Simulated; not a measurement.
# SnO (P4/nmm): relaxation of cell and atoms with PBEsol

Aim: the relaxation of cell and atoms of SnO with PBEsol.

Program: an electronic-structure code. These are calculated values, not measurements. Logs are shortened: lines on timing, memory, paths and dates and some standing lists are left out, and cuts for length are marked.

## Step 1: The structure

It takes space group P4/nmm (No. 129, tetragonal). Conventional cell: a = 3.814 Å, b = 3.814 Å, c = 4.887 Å, α = 90.00°, β = 90.00°, γ = 90.00°. Sn (site symmetry 4mm) is surrounded by 4 O at 2.23 Å. O (site symmetry -4m2) has 4 Sn at 2.23 Å as nearest neighbours.

The cell is a database's computed one.

## Step 2: Relaxation of cell and atoms, PBEsol, target pressure 30 GPa, at which the enthalpy is minimised

The input, input.yaml:

```yaml
crystal:
  lattice:
    - [3.81369522, 0.0, 0.0]
    - [0.0, 3.81369522, 0.0]
    - [0.0, 0.0, 4.8869133]
  atoms:
    - { symbol: Sn, position: [0.5, 0.0, 0.76462614] }
    - { symbol: Sn, position: [0.0, 0.5, 0.23537386] }
    - { symbol: O, position: [0.0, 0.0, 0.0] }
    - { symbol: O, position: [0.5, 0.5, 0.0] }
hamiltonian:
  xc: pbesol
  pseudopotentials: { kind: paw }
kpoints:
  mp_grid: { grid: [7, 7, 6] }
scf:
  occupations: { method: fermi_dirac, width: 0.05 }
output:
  forces: true
  stress: true
  eigenvalues: true
relax:
  f_tol: 0.01
  max_steps: 40
  cell: { stress_tol: 0.05, p_target: 30.0 }
```

Potentials or basis: built-in PAW.

On the command line:

```sh
dft run input.yaml --threads 2 --pin off --max-ram 5632MiB --backend cpu --events-out ev --progress --plain --runs-dir out
```

Log:

```text
Warning: RAYON_NUM_THREADS=2 ignored (pool sized by the plan → 2); use --threads N
Engine: dft, x86_64-unknown-linux-gnu
Pseudopotentials: kind: paw
Pseudopotential: Sn, paw, valence charge 14, recommended cutoff 420 eV (normal), Sn.paw
Pseudopotential: O, paw, valence charge 6, recommended cutoff 420 eV (normal), O.paw
Functional definition: PBEsol
  exchange = pbesol_x
  correlation = pbesol_c
Crystal: 4 atoms, lattice volume = 71.077 Å³
Basis set: ecut = 420 eV, 1409 PW (Γ), exchange–correlation on 54×54×72 points (8 copies of the dense FFT grid, shifted against one another)
Bands: 24, of which v1, the nominal top of the filled ones, is band 20 counted from 1 (19 counted from 0)
Symmetry: 16 space group operations
Space group: P4/nmm (ITA 129), of the structure as read, at distance tolerance 4.1e-5 Å
k-points: 40 of 294
Non-local potential: Sn, projectors of the file, l = 0: 2, l = 1: 2, l = 2: 2, l = 3: 2
Non-local potential: O, projectors of the file, l = 0: 2, l = 1: 2, l = 2: 1
PAW form: soft (Blöchl's): semilocal exchange-correlation on the pseudo side does not see the compensation charge
PAW frozen core: Sn, regenerated for the run's functional, and the local potential with it (the file was generated under x = pbe(κ = 0.804, μ = 0.2195149727645171), c = pbe(β = 0.06672455060314922))
PAW frozen core: O, regenerated for the run's functional, and the local potential with it (the file was generated under x = pbe(κ = 0.804, μ = 0.2195149727645171), c = pbe(β = 0.06672455060314922))
PAW one-centre angular grid: Sn, 590 points (default); XC on 64 Gauss nodes
PAW one-centre angular grid: O, 110 points (default); XC on 64 Gauss nodes
Initial density: superposition of atomic densities (neutral atoms: chi_scale 0, normalization atom), corrected by the library's trained network
Initial wavefunctions: pseudopotential atomic-orbital guess
Functional: x = pbesol(κ = 0.804, μ = 0.12345679012345678), c = pbesol(β = 0.046)
SCF iter   1: F=—  HF=-13021.438074 eV  |F-HF|=—  |Δ(HF+E_count)|=         —  Δρ=1.32e-2  dr2=1.02e-1  ethr=1.77e-3  ⟨swp⟩=6.0  Hψ=4393  notcnv=0
preconditioner: auto → Resta (q_TF=auto, 2.479 Å⁻¹)  ε∞=3.4  [insulator: Δε(μ)=0.280 eV  Ē_g=17.936 eV  σ=0.050 eV  W_gap=0.88  n_scr=18 (ndim 8)  ℏωp=27.9 eV  f_vac=0.021  D(μ)=0.06/eV (n_scr^D=0)  ε∞_Penn≈3.4]
SCF iter   2: F=—  HF=-13021.416431 eV  |F-HF|=—  |Δ(HF+E_count)|=   2.16e-2  Δρ=4.39e-3  dr2=1.31e-2  ethr=2.55e-4  ⟨swp⟩=2.2  Hψ=1793  notcnv=0
SCF iter   3: F=—  HF=-13021.413653 eV  |F-HF|=—  |Δ(HF+E_count)|=   2.78e-3  Δρ=1.03e-3  dr2=8.21e-4  ethr=3.29e-5  ⟨swp⟩=2.0  Hψ=1380  notcnv=0
SCF iter   4: F=—  HF=-13021.413600 eV  |F-HF|=—  |Δ(HF+E_count)|=   5.33e-5  Δρ=2.51e-4  dr2=4.58e-5  ethr=2.05e-6  ⟨swp⟩=2.0  Hψ=1734  notcnv=0
SCF iter   5: F=—  HF=-13021.413609 eV  |F-HF|=—  |Δ(HF+E_count)|=   8.99e-6  Δρ=5.04e-5  dr2=2.79e-6  ethr=1.15e-7  ⟨swp⟩=2.0  Hψ=1252  notcnv=0
SCF iter   6: F=—  HF=-13021.413610 eV  |F-HF|=—  |Δ(HF+E_count)|=   1.41e-6  Δρ=1.73e-5  dr2=2.07e-7  ethr=6.98e-9  ⟨swp⟩=2.6  Hψ=1680  notcnv=0
SCF iter   7: F=-13021.413611 eV  HF=-13021.413611 eV  |F-HF|=4.17e-9  |Δ(HF+E_count)|=   1.41e-7  Δρ=5.22e-6  dr2=2.01e-8  ethr=2.50e-10  ⟨swp⟩=6.2  Hψ=4261  notcnv=0
SCF 1 converged in 7 iterations: F = -13021.413611 eV  dr2 = 2.01e-8
relax step   1: F+E_penalty+E_count = -13021.41361060 eV  Δ(F+E_penalty+E_count) = +0.000e0 eV  max|allowed force component| = 7.439e-2 eV/Å  Δτ_max = 0.0000 Å  P = -0.533 GPa  Ω = 71.077 Å³  (7 SCF iters, dr2 threshold 1.00e-7 eV, accepted)
Crystal: 4 atoms, lattice volume = 62.047 Å³
Basis set: ecut = 420 eV, 1207 PW (Γ), exchange–correlation on 54×54×72 points (8 copies of the dense FFT grid, shifted against one another)
Initial density: handed on by an earlier stage of this run
Initial wavefunctions: those handed on with the density
iter 1 solved again at ethr=2.41e-4 eV; its pass at ethr=3.10e-3 eV (dr2=9.62e-2 eV) is discarded
SCF iter   1: F=—  HF=-13021.292219 eV  |F-HF|=—  |Δ(HF+E_count)|=         —  Δρ=1.04e-2  dr2=9.82e-2  ethr=2.41e-4  ⟨swp⟩=1.1  Hψ=5602  notcnv=0
preconditioner: auto → Kerker (q_TF=auto, 2.536 Å⁻¹)  [metal: Δε(μ)=0.054 eV  Ē_g=18.495 eV  σ=0.050 eV  W_gap=0.26  n_scr=18 (ndim 8)  ℏωp=29.8 eV  f_vac=0.000  D(μ)=0.64/eV (n_scr^D=2)]
SCF iter   2: F=—  HF=-13021.275811 eV  |F-HF|=—  |Δ(HF+E_count)|=   1.64e-2  Δρ=6.04e-3  dr2=5.00e-2  ethr=2.41e-4  ⟨swp⟩=2.0  Hψ=1116  notcnv=0
SCF iter   3: F=—  HF=-13021.262175 eV  |F-HF|=—  |Δ(HF+E_count)|=   1.36e-2  Δρ=2.50e-3  dr2=5.30e-3  ethr=1.25e-4  ⟨swp⟩=3.0  Hψ=1846  notcnv=0
SCF iter   4: F=—  HF=-13021.260906 eV  |F-HF|=—  |Δ(HF+E_count)|=   1.27e-3  Δρ=1.18e-3  dr2=1.43e-3  ethr=1.33e-5  ⟨swp⟩=2.0  Hψ=1424  notcnv=0
SCF iter   5: F=—  HF=-13021.260617 eV  |F-HF|=—  |Δ(HF+E_count)|=   2.89e-4  Δρ=3.45e-4  dr2=6.01e-5  ethr=3.56e-6  ⟨swp⟩=2.1  Hψ=1225  notcnv=0
SCF iter   6: F=—  HF=-13021.260624 eV  |F-HF|=—  |Δ(HF+E_count)|=   6.64e-6  Δρ=1.07e-4  dr2=8.12e-6  ethr=1.50e-7  ⟨swp⟩=2.9  Hψ=1868  notcnv=0
SCF iter   7: F=—  HF=-13021.260626 eV  |F-HF|=—  |Δ(HF+E_count)|=   2.10e-6  Δρ=2.46e-5  dr2=4.39e-7  ethr=2.03e-8  ⟨swp⟩=2.1  Hψ=1321  notcnv=0
SCF iter   8: F=-13021.260626 eV  HF=-13021.260626 eV  |F-HF|=1.00e-9  |Δ(HF+E_count)|=   8.30e-8  Δρ=6.85e-6  dr2=2.97e-8  ethr=1.00e-9  ⟨swp⟩=6.3  Hψ=3970  notcnv=0
SCF 2 converged in 8 iterations: F = -13021.260626 eV  dr2 = 2.97e-8
relax step   2: F+E_penalty+E_count = -13021.26062592 eV  Δ(F+E_penalty+E_count) = +1.530e-1 eV  max|allowed force component| = 8.064e-1 eV/Å  Δτ_max = 0.0704 Å  P = +10.264 GPa  Ω = 62.047 Å³  energy of the carried Pulay correction = +2.952e-2 eV  (8 SCF iters, dr2 threshold 4.00e-7 eV, accepted)
Crystal: 4 atoms, lattice volume = 55.676 Å³
[... 82 lines left out ...]
SCF iter   3: F=—  HF=-13020.281775 eV  |F-HF|=—  |Δ(HF+E_count)|=   2.54e-6  Δρ=3.10e-5  dr2=5.77e-7  ethr=2.42e-8  ⟨swp⟩=2.3  Hψ=1709  notcnv=0
iter 4 did not close the SCF: its close was put off for the readings that it lacked (scf_convergence_deferred on its scf_iter line)
SCF iter   4: F=-13020.281775 eV  HF=-13020.281775 eV  |F-HF|=7.71e-10  |Δ(HF+E_count)|=   3.50e-8  Δρ=6.30e-6  dr2=1.52e-8  ethr=1.44e-9  ⟨swp⟩=2.5  Hψ=1716  notcnv=0
iter 5 did not close the SCF: its close was put off for the readings that it lacked (scf_convergence_deferred on its scf_iter line)
SCF iter   5: F=-13020.281775 eV  HF=-13020.281775 eV  |F-HF|=7.09e-11  |Δ(HF+E_count)|=  6.48e-10  Δρ=9.86e-7  dr2=4.99e-10  ethr=3.79e-11  ⟨swp⟩=2.7  Hψ=1848  notcnv=0
SCF iter   6: F=-13020.281775 eV  HF=-13020.281775 eV  |F-HF|=2.18e-11  |Δ(HF+E_count)|=  1.02e-10  Δρ=3.20e-7  dr2=4.15e-11  ethr=1.25e-12  ⟨swp⟩=1.0  Hψ=2861  notcnv=0
SCF 9 converged in 6 iterations: F = -13020.281775 eV  dr2 = 4.15e-11
relax step   9: F+E_penalty+E_count = -13020.28177525 eV  Δ(F+E_penalty+E_count) = +2.854e-2 eV  max|allowed force component| = 6.107e-4 eV/Å  Δτ_max = 0.0019 Å  P = +30.029 GPa  Ω = 50.803 Å³  energy of the carried Pulay correction = +7.279e-4 eV  (6 SCF iters, dr2 threshold 4.00e-7 eV, accepted)
iter 1 solved again at ethr=5.55e-8 eV; its pass at ethr=3.10e-3 eV (dr2=2.22e-5 eV) is discarded
SCF iter   1: F=—  HF=-13020.281100 eV  |F-HF|=—  |Δ(HF+E_count)|=         —  Δρ=2.94e-5  dr2=6.19e-8  ethr=5.55e-8  ⟨swp⟩=3.2  Hψ=6904  notcnv=0
preconditioner: auto → Resta (q_TF=auto, 2.622 Å⁻¹)  ε∞=3.9  [insulator: Δε(μ)=0.160 eV  Ē_g=19.258 eV  σ=0.050 eV  W_gap=0.55  n_scr=18 (ndim 8)  ℏωp=32.9 eV  f_vac=0.000  D(μ)=0.45/eV (n_scr^D=0)  ε∞_Penn≈3.9]
SCF iter   2: F=—  HF=-13020.280996 eV  |F-HF|=—  |Δ(HF+E_count)|=   1.04e-4  Δρ=1.33e-5  dr2=1.12e-8  ethr=1.55e-10  ⟨swp⟩=2.4  Hψ=1799  notcnv=0
SCF iter   3: F=—  HF=-13020.280996 eV  |F-HF|=—  |Δ(HF+E_count)|=   1.45e-8  Δρ=2.66e-6  dr2=5.70e-10  ethr=2.79e-11  ⟨swp⟩=2.0  Hψ=1238  notcnv=0
iter 4 did not close the SCF: its close was put off for the readings that it lacked (scf_convergence_deferred on its scf_iter line)
SCF iter   4: F=-13020.280996 eV  HF=-13020.280996 eV  |F-HF|=3.64e-12  |Δ(HF+E_count)|=  5.77e-10  Δρ=9.76e-8  dr2=1.92e-12  ethr=1.42e-12  ⟨swp⟩=2.1  Hψ=1282  notcnv=0
iter 5 did not close the SCF: its close was put off for the readings that it lacked (scf_convergence_deferred on its scf_iter line)
SCF iter   5: F=-13020.280996 eV  HF=-13020.280996 eV  |F-HF|=3.64e-12  |Δ(HF+E_count)|=  3.64e-12  Δρ=2.94e-8  dr2=2.14e-13  ethr=1.00e-12  ⟨swp⟩=1.0  Hψ=960  notcnv=0
iter 6 did not close the SCF: its close was put off for the readings that it lacked (scf_convergence_deferred on its scf_iter line)
SCF iter   6: F=-13020.280996 eV  HF=-13020.280996 eV  |F-HF|=0.00e0  |Δ(HF+E_count)|=  3.64e-12  Δρ=7.91e-9  dr2=1.97e-14  ethr=1.00e-12  ⟨swp⟩=1.0  Hψ=960  notcnv=0
iter 7 did not close the SCF: its close was put off for the readings that it lacked (scf_convergence_deferred on its scf_iter line)
SCF iter   7: F=-13020.280996 eV  HF=-13020.280996 eV  |F-HF|=3.64e-12  |Δ(HF+E_count)|=  3.64e-12  Δρ=1.26e-9  dr2=7.93e-16  ethr=1.00e-12  ⟨swp⟩=1.0  Hψ=960  notcnv=0
SCF iter   8: F=-13020.280996 eV  HF=-13020.280996 eV  |F-HF|=3.64e-12  |Δ(HF+E_count)|=  7.28e-12  Δρ=4.20e-10  dr2=6.17e-17  ethr=1.00e-12  ⟨swp⟩=1.8  Hψ=2216  notcnv=0
SCF 10 converged in 8 iterations: F = -13020.280996 eV  dr2 = 6.17e-17
relax step  10: F+E_penalty+E_count = -13020.28099593 eV  Δ(F+E_penalty+E_count) = +7.793e-4 eV  max|allowed force component| = 6.393e-4 eV/Å  Δτ_max = 0.0000 Å  P = +30.013 GPa  Ω = 50.803 Å³  stress off target by 1.35e-2 GPa  SCF on the basis re-selected at this cell (its energy is not comparable with the rows above)  (8 SCF iters)
basis re-selected at this cell: Δ(F+E_penalty+E_count) = +7.793e-4 eV, ΔP = -0.015 GPa vs the last step (what re-selecting the basis moved, of the pressure what is left beyond the Pulay correction that the steps carried, after the strain that the cell walked since its last selection, with what the two solves' SCF thresholds leave and, on support functions, any second-order correction that the steps lacked; it is no measure of the basis error at this ecutwfc). This SCF's stress stands 1.35e-2 GPa from its target on what of the cell is left free (relax.cell.stress_tol is 5.00e-2 GPa) and its largest allowed force component is 6.39e-4 eV/Å (relax.f_tol is 1.00e-2 eV/Å): within both
SCF converged after 8 iterations
Free energy (F): -13020.280996 eV
Harris-Foulkes:  -13020.280996 eV  (|F-HF|=3.64e-12)
Internal energy: -13020.277133 eV  (E = F + TS)
E sigma→0 (E₀):  -13020.279064 eV
Entropy (-TS):   -0.003863 eV (-0.966 meV/atom)
Fermi energy:    15.388652 eV
--- Per-component energies (eV) ---
  E_band       = 2.318701
  E_kinetic    = 739.964778
  E_local      = -1775.134867  (includes V_loc(G=0)·N_el)
  E_nonlocal   = 38.782039
  E_hartree    = 1088.119185
  E_xc         = -908.719054
  E_vxc        = -387.269756  (∫ρ·V_xc dr)
  E_paw        = -8441.440913  (= ΣΔE_a)
  E_vpaw       = -790.266800  (= ΣTr[D̂ρ^β])
  E_aug_tail   = 0.004935  (compensation charges beyond the density's cutoff)
  E_ewald      = -3762.493490
  E_core_change = 0.640255  (= ΣΔE_core)
  E_smearing   = -0.003863  (= −TS)
  E_closure    = 0.000000  (closes the sum)
  Σ components = -13020.280996   (vs F -13020.280996, Δ=0.00e0)
--- Forces (eV/Å), atoms counted from 1 ---
  atom   1  Sn     0.00000000     0.00000000    -0.00063932
  atom   2  Sn     0.00000000     0.00000000     0.00063932
  atom   3  O      0.00000000     0.00000000     0.00000000
  atom   4  O      0.00000000     0.00000000     0.00000000
  max |Σ_I F_I| component: 0.00e0 eV/Å
--- Stress (GPa, compression-positive) ---
       30.013417      -0.000000       0.000000
       -0.000000      30.013417       0.000000
        0.000000       0.000000      30.013516
  P = ⅓ Tr σ = 30.0135 GPa (300.135 kbar)
--- Band table (eV; the first three rows and the last of 40) ---
  k-point 0: bands = ["-7.4491", "-6.7548", "-6.7548", "-6.6859", "-6.6603", "-6.6358", "-6.6118", "-6.4174", "-6.4174", "-6.4111", "-6.3890", "-2.5083", "6.5354", "7.0040", "7.7055", "7.7055", "11.1307", "11.7455", "11.7455", "15.7868", "19.2608", "19.2608", "19.4510", "21.5655"]
  k-point 1: bands = ["-7.4118", "-6.7368", "-6.7368", "-6.7192", "-6.6509", "-6.6501", "-6.5530", "-6.4447", "-6.4447", "-6.3992", "-6.3972", "-2.5111", "4.9506", "7.8270", "7.8270", "8.9520", "11.0736", "11.7490", "11.7490", "15.9081", "18.3890", "18.3890", "18.5712", "21.3323"]
  k-point 2: bands = ["-7.3221", "-6.7441", "-6.7240", "-6.6850", "-6.6850", "-6.6269", "-6.5150", "-6.5150", "-6.4934", "-6.4226", "-6.3202", "-2.5165", "3.7347", "8.0905", "8.0905", "10.9637", "11.2242", "11.7482", "11.7482", "15.8633", "17.2049", "17.2049", "17.3579", "19.5766"]
  k-point 39: bands = ["-7.3937", "-7.3913", "-6.6974", "-6.6530", "-6.6066", "-6.5662", "-6.5391", "-6.5264", "-6.4615", "-6.4580", "-3.6647", "-3.4770", "5.1492", "5.3778", "7.3308", "7.8255", "11.3384", "11.6323", "12.2381", "12.4754", "17.3151", "17.4982", "20.9801", "22.2277"]
--- Relaxed structure (8 steps of the walk, 8 accepted, 2 SCFs on fresh bases) ---
  F+E_penalty+E_count = -13020.28099593 eV   max|allowed force component| = 6.393e-4 eV/Å   (the final SCF, on the basis selected at the relaxed cell)
  cell:  # Å, volume = 50.8030 Å³
    - [3.5568660056600323, -6.8709371385742686e-34, 0.0]
    - [-6.8709371385742686e-34, 3.5568660056600323, 0.0]
    - [0.0, 0.0, 4.015638355170228]
  atoms:
    - { symbol: Sn, position: [0.5, 1.1836022667688659e-36, 0.709750685717543] }
    - { symbol: Sn, position: [-4.8823593504215704e-36, 0.5, 0.29024931428245704] }
    - { symbol: O, position: [7.200247122843928e-36, -3.945340889229549e-37, 2.7732284827047616e-21] }
    - { symbol: O, position: [0.5, 0.5, 2.7732284827047323e-21] }
```

It took 17 s on 2 threads of AMD EPYC 7R43 (Zen 3), shared host; peak memory 0.44 GiB.

Results:

| Item | Value |
| --- | --- |
| Free energy | -13020.2810 eV |
| Relaxed volume | 12.70 Å³/atom |
| Relaxed cell | a = 3.557 Å, b = 3.557 Å, c = 4.016 Å, α = 90.00°, β = 90.00°, γ = 90.00° |
| Space group after relaxing (to 0.05 Å) | P4/nmm (No. 129) |
| Energy change on relaxing (the enthalpy is what falls) | +283.2 meV/atom |
| Ionic steps | 10 |
| Pressure after relaxing | 30.0 GPa |
| Band gap on the k mesh | none (metal or under the smearing width) |

The path:
```tsv
step	energy change (eV)	largest force (eV/Å)	volume (Å³)
1	0.0000	0.0744	71.08
2	0.1530	0.8064	62.05
3	0.5444	0.8012	55.68
4	1.0042	0.1130	51.59
5	1.1761	0.1372	50.47
6	1.0710	0.0070	51.02
7	1.0818	0.0020	50.96
8	1.1033	0.0011	50.96
9	1.1318	0.0006	50.80
10	1.1326	0.0006	50.80
```

Final structure:
```
Sn O
1.0
     3.55687    0.00000    0.00000
     0.00000    3.55687    0.00000
     0.00000    0.00000    4.01564
Sn O
2 2
Cartesian
  1.7784 0.0000 2.8501
  0.0000 1.7784 1.1655
  0.0000 0.0000 0.0000
  1.7784 1.7784 0.0000
```

Caveat: the volume moved by over 15 %; the plane-wave basis is chosen anew once the cell has moved, so the energies of steps on either side of that aren't comparable; the pressure holds a Pulay correction of +0.7 GPa for the finite cutoff; the PAW data sets come from PBE, with cores solved anew for the run's functional, which leaves a small shift of forces and pressure.
